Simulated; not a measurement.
GeF$_{2}$: computed properties

Method: DFT PBE, scalar-relativistic, plane waves, PAW.

Cutoff 420 eV; k points 6×6×6 on the computed 3-atom cell (Γ-centred); Gaussian smearing, width 0.02 eV; no spin polarisation.

The structure is relaxed at this level of theory with its symmetry kept, and needn't be the ground state of this composition.

```
Ge F
1.0
     1.95827    1.13061    3.20125
    -1.95827    1.13061    3.20125
     0.00000   -2.26122    3.20125
Ge F
1 2
Direct
  0.50000 0.50000 0.50000
  0.25003 0.25003 0.25003
  0.74997 0.74997 0.74997
```

```json
{
 "Space group": "Fm-3m (No. 225)",
 "Volume per atom": "14.18 Å³",
 "Formation energy from the elements' standard states (uncorrected)": "-1.902 eV/atom",
 "Kohn–Sham band gap": "3.81 eV",
 "Orbital (Löwdin) character of the top 1 eV of the valence band": "F 2p 62 %, Ge 4s 36 %",
 "Orbital (Löwdin) character of the lowest 1 eV of the conduction band": "Ge 4p 80 %, F 2p 8 %, F 2s 7 %",
 "Bader charge by site (e)": "Ge (1 in the cell) 1.53, F (2 in the cell) -0.76"
}
```

Another cell of GeF2 relaxed alike, in P2_12_12_1, lies 192 meV/atom lower, so this cell isn't the stable form at this level.

The cell was found from a structure generator's guess, not taken from experiment. Kohn–Sham gaps at this level usually fall short of measured ones. Löwdin shares on free-atom orbitals overweight diffuse shells in the empty bands.

Wall times, where recorded: PBE single point (3 atoms), 30 s; PBE cell relaxation (2 runs, 3 to 12 atoms), 10 s to 8.5 min each. They ran on one thread of Intel Xeon Platinum 8259CL (Skylake/Cascade Lake). Launch command: `dft run input.yaml --threads 1 --pin off --max-ram 2560MiB --backend cpu --events-out ev --progress --plain --runs-dir out`. Each time covers all that its run computed. The hosts were shared, and the program was a development build.
